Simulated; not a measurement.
## BiRh under changes of volume

One of the cells (20.550 Å³/atom); the others are scaled copies at fixed shape and fractional positions:

```xyz
4
Lattice="4.0940 0.0000 0.0000 -2.0470 3.5455 0.0000 0.0000 0.0000 5.6630" Properties=species:S:1:pos:R:3 pbc="T T T"
Bi    2.0470    1.1818    4.2473
Bi    0.0000    2.3637    1.4158
Rh    0.0000    0.0000    2.8315
Rh    0.0000    0.0000    0.0000
```

- Program: an electronic-structure code
- Functional: PBE
- Potentials or basis: built-in PAW
- Cutoff: 420 eV (not typed: the program's choice for these potentials)
- k mesh: 8 × 8 × 5
- Occupations: fermi-dirac, width 0.05 eV
- Spin: no spin polarisation

| volume (Å³/atom) | energy over the lowest point (meV/atom) | pressure (GPa) |
| --- | --- | --- |
| 19.317 | 104.42 | 16.7 |
| 19.728 | 66.67 | 12.8 |
| 20.139 | ? | ? |
| 20.550 | 18.43 | 6.3 |
| 20.961 | 5.94 | 3.6 |
| 21.372 | 0.04 | 1.2 |
| 21.783 | 0.00 | -1.0 |

Q: What does the run at 20.139 Å³/atom give?

A: Energy over the lowest point 38.36 meV/atom; pressure 9.4 GPa.

Worked out: A Birch-Murnaghan fit of order 3 (a polynomial in V^(-2/3)) to the other rows has its minimum at 21.58 Å³/atom with B0 = V·E''(V) = 113 GPa and B' = 5.3 at fixed shape and positions, which overstates the stiffness. It gives 38.36 meV/atom at 20.139 Å³/atom, against the run's 38.36, and -dE/dV = 9.3 GPa, against 9.4.

Energies are extrapolated to zero smearing.

Run times: 7 timed runs behind this (PBE single point; inputs of 4 atoms) took 2.2 to 3.2 s of wall time each (median 2.6 s), on 2 threads of Arm Neoverse V1. Launch command: `dft run input.yaml --threads 2 --pin off --max-ram 5120MiB --backend cpu --events-out ev --progress --plain --runs-dir out`. The hosts were shared with other jobs. The program was a development build.
